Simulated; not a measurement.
# Ti3Pt: further runs on the relaxed cell

An exercise on one series of results from a longer session: the logs are not shown, and one member is left open.

Program: an electronic-structure code. Level of theory: DFT PBE, scalar-relativistic, plane waves, PAW. These are calculated values, not measurements.

## The system as given

It takes space group Pm-3n (No. 223, cubic). Conventional cell: a = 5.045 Å, b = 5.045 Å, c = 5.045 Å, α = 90.00°, β = 90.00°, γ = 90.00°. Ti (site symmetry -4m2) has 2 Ti at 2.52 Å and 4 Pt at 2.82 Å as nearest neighbours. Around Pt (site symmetry m-3) lie 12 Ti at 2.82 Å.

Structure file:

```cif
data_structure
_symmetry_space_group_name_H-M 'Pm-3n'
_symmetry_Int_Tables_number 223
_cell_length_a 5.0447
_cell_length_b 5.0447
_cell_length_c 5.0447
_cell_angle_alpha 90.000
_cell_angle_beta 90.000
_cell_angle_gamma 90.000
_cell_volume 128.38
loop_
_atom_site_label
_atom_site_type_symbol
_atom_site_symmetry_multiplicity
_atom_site_Wyckoff_symbol
_atom_site_fract_x
_atom_site_fract_y
_atom_site_fract_z
_atom_site_occupancy
Ti1 Ti 6 c 0.25000 0.00000 0.50000 1
Pt1 Pt 2 a 0.00000 0.00000 0.00000 1
```

It is the result of an earlier relaxation at this level (volume 16.05 Å³/atom; gap on the mesh: none (metal)).

Set-up of the first run:

Contents of input.yaml:

```yaml
crystal:
  lattice:
    - [5.0446567728, 0.0, 0.0]
    - [0.0, 5.0446567728, 0.0]
    - [0.0, 0.0, 5.0446567728]
  atoms:
    - { symbol: Ti, position: [0.25, 0.0, 0.5] }
    - { symbol: Ti, position: [0.5, 0.75, 0.0] }
    - { symbol: Ti, position: [0.75, 0.0, 0.5] }
    - { symbol: Ti, position: [0.5, 0.25, 0.0] }
    - { symbol: Ti, position: [0.0, 0.5, 0.75] }
    - { symbol: Ti, position: [0.0, 0.5, 0.25] }
    - { symbol: Pt, position: [0.0, 0.0, 0.0] }
    - { symbol: Pt, position: [0.5, 0.5, 0.5] }
basis:
  ecutwfc: 420
kpoints:
  mp_grid: { grid: [8, 8, 8] }
hamiltonian:
  xc: pbesol
scf:
  occupations: { method: gaussian, width: 0.1 }
output:
  forces: true
  stress: true
  eigenvalues: true
relax:
  adjacent_minimum: "off"
  f_tol: 0.005
  max_steps: 50
  cell: { stress_tol: 0.05 }
```

Command:

```bash
dft run input.yaml --threads 2 --pin off --max-ram 5120MiB --backend cpu --events-out ev --progress --plain --runs-dir out
```

Among the steps run: The cell under PBEsol; Relaxing with PBE+D3(BJ); Relaxing with LDA; Relaxing with r2SCAN.

One of the session's tables, all rows but one given; the rest of the session is left out.

It belongs to the step «Relaxed cells side by side». 

```
functional  a (Å)  b (Å)  c (Å)  volume (Å³/atom)
       PBE  5.045  5.045  5.045             16.05
    PBEsol      ?      ?      ?                 ?
PBE+D3(BJ)  4.971  4.971  4.971             15.36
       LDA  4.933  4.933  4.933             15.00
    r2SCAN  5.022  5.022  5.022             15.84
```

Q: Estimate the row for PBEsol from the others.

**Answer.** a (Å): 4.981; b (Å): 4.981; c (Å): 4.981; volume (Å³/atom): 15.45. In the column «a (Å)» it lies between PBE+D3(BJ) (4.971) and r2SCAN (5.022).

Wall time of the runs with 8 atoms in the input, where recorded: PBE cell relaxation, 57 s; PBEsol cell relaxation, 84 s; PBE+D3(BJ) cell relaxation, 89 s; LDA cell relaxation, 1.8 min; r2SCAN cell relaxation, 2 min. They ran on 2 threads of Intel Xeon at 2.7 GHz. The times give a sense of scale, and aren't a controlled comparison. The hosts were shared with other jobs. The program was a development build.
